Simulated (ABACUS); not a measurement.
The system is CaGaSiH.

```
Ga Ca Si H
1.0
     4.09110    0.00000    0.00000
    -2.04555    3.54300    0.00000
     0.00000    0.00000    4.76280
Ga Ca Si H
1 1 1 1
Direct
  0.00000 0.00000 0.55680
  0.33333 0.66667 0.00000
  0.66667 0.33333 0.43370
  0.00000 0.00000 0.92500
```

```yaml
Program: ABACUS 3.10.1
Task: single point
Functional: PBE
Potentials_or_basis: PseudoDojo NC SR 0.4.1 PBE standard
Cutoff: 1102 eV
Density_cutoff: 4408 eV
Basis: plane waves
k_mesh: 8 × 8 × 6
Occupations: fermi-dirac, width 0.05 eV
Spin: no spin polarisation
```

On this cell: pressure 0.1 GPa; largest force 0.042 eV/Å; band gap on the k mesh 0.27 eV, indirect (least direct gap 1.33 eV).

The same run follows on a disturbed copy (atoms moved at random, drawn with an rms of 0.05 Å):

```
Ga Ca Si H
1.0
     4.09110    0.00000    0.00000
    -2.04555    3.54300    0.00000
     0.00000    0.00000    4.76280
Ga Ca Si H
1 1 1 1
Direct
  0.00714 0.00412 0.55962
  0.34260 0.67397 0.99600
  0.65868 0.33559 0.43000
  0.00047 0.00640 0.91890
```

Question: What does the disturbed cell give?

Answer: The energy moves by +5.8 meV/atom; pressure 0.4 GPa; largest force 0.574 eV/Å; band gap on the k mesh 0.31 eV, indirect (least direct gap 1.30 eV).

Forces on the atoms (eV/Å):
```
Ga  -0.492 -0.072 -0.288
Ca  -0.067 -0.025  0.052
Si   0.541  0.106  0.009
H    0.017 -0.009  0.227
```

Stress tensor (GPa, compression positive):
```
 0.37  0.72 -0.50
 0.72  0.00 -0.14
-0.50 -0.14  0.70
```

A k mesh can miss the band edges.

Cost: of two timed runs behind this (PBE single point; inputs of 4 atoms), the shorter needed 23 s of wall time and the longer 78 s, on 4 MPI ranks of AMD EPYC 9B14 (Zen 4). Launch command: `OMP_NUM_THREADS=1 mpirun -np 4 abacus > log`. The hosts were shared with other jobs.
